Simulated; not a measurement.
## Cr on a Ti site in TiO2

The calculation used DFT PBE+U, scalar-relativistic, plane waves, PAW. Settings: 420 eV cutoff, 2×2×2 k-mesh, Gaussian smearing of 0.01 eV, collinear spin, U_eff Cr 3.7 eV, Ti 4.0 eV on d shells.

Host crystal, relaxed:

```
Ti O
1.0
     4.64035    0.00000    0.00000
     0.00000    4.64035    0.00000
     0.00000    0.00000    3.00611
Ti O
2 4
Direct
  0.50000 0.50000 0.00000
  0.00000 0.00000 0.50000
  0.69435 0.69435 0.50000
  0.80565 0.19435 0.00000
  0.19435 0.80565 0.00000
  0.30565 0.30565 0.50000
```

Supercell of 24 atoms, rows in host cell vectors: 1 -1 0; 1 1 0; -1 0 2. Atoms relax at the host's cell from a start displaced at random by 0.05 Å near the defect, so other minima may exist. The cell is small, so energies carry finite-size errors of tenths of an eV. The host's Kohn–Sham gap is 2.26 eV.

With moments and this functional the run may sit in a state above the lowest one.

Defect: Cr on a Ti site set at (0.500, 0.500, 0.000) of the host cell. Before relaxation its nearest neighbours are 4 O at 1.97 Å, 2 O at 2.01 Å.

```tsv
charge	moment (μB)	largest move (Å)	atoms near the site
0	2.00	0.07	2 O at 1.90 Å, 1 O at 1.98 Å, 1 O at 1.99 Å, 2 O at 2.00 Å, 2 Ti at 2.99 Å
```

Cost: 2 runs of about 14 core-minutes in all, on Arm Neoverse V1 (shared hosts).